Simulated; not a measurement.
## MgI2: the effect of functional

The system is MgI2.

```xyz
3
Lattice="4.2212 0.0000 0.0000 -2.1106 3.6557 0.0000 0.0000 0.0000 7.0149" Properties=species:S:1:pos:R:3 pbc="T T T"
I     2.1106    1.2186    5.2612
I     0.0000    2.4371    1.7537
Mg    0.0000    0.0000    0.0000
```

The cell isn't the ideal one: volume scaled by 1.06.

Alike in all runs:

| Quantity | Value |
| --- | --- |
| Program | unnamed code |
| Task | single point |
| Potentials or basis | all-electron LAPW, scalar-relativistic |
| Basis error allowed | 0.002 eV/atom |
| k mesh | 8 × 8 × 4 |
| Occupations | fermi-dirac, width 0.05 eV |
| Spin | no spin polarisation |

| functional | cutoff | gap on the mesh (eV) | pressure (GPa) | largest force (eV/Å) |
| --- | --- | --- | --- | --- |
| LDA | 145 eV (chosen from the basis error) | 3.14 | -3.3 | 0.59 |
| PBEsol | 145 eV (chosen from the basis error) | ? | ? | ? |
| r2SCAN | 144 eV (chosen from the basis error) | 4.04 | -1.5 | 0.53 |

Problem. What does the run with functional PBEsol give?

Solution. gap on the mesh 3.29 eV; pressure -2.2 GPa; largest force 0.52 eV/Å.

Caveats: spin-orbit coupling is left out, which moves the levels of the heavy elements; the cell's inner coordinates are idealised or old, which leaves forces on the atoms; this functional lacks dispersion, which binds the layers, so the pressure and a relaxed spacing across them are unreliable (some runs).

A k mesh can miss the band edges.

Wall times with 3 atoms in the input: LDA single point, 6.7 s on 2 threads of Arm Neoverse V1; PBEsol single point, 7.4 s on 2 threads of Arm Neoverse V2; r2SCAN single point, 8.2 s on 2 threads of Arm Neoverse V1. Launch command of the longest: `dft run input.yaml --threads 2 --pin off --max-ram 8192MiB --backend cpu --events-out ev --progress --plain --runs-dir out`. Each time covers all that its run computed. The hosts were shared, and the program was a development build.
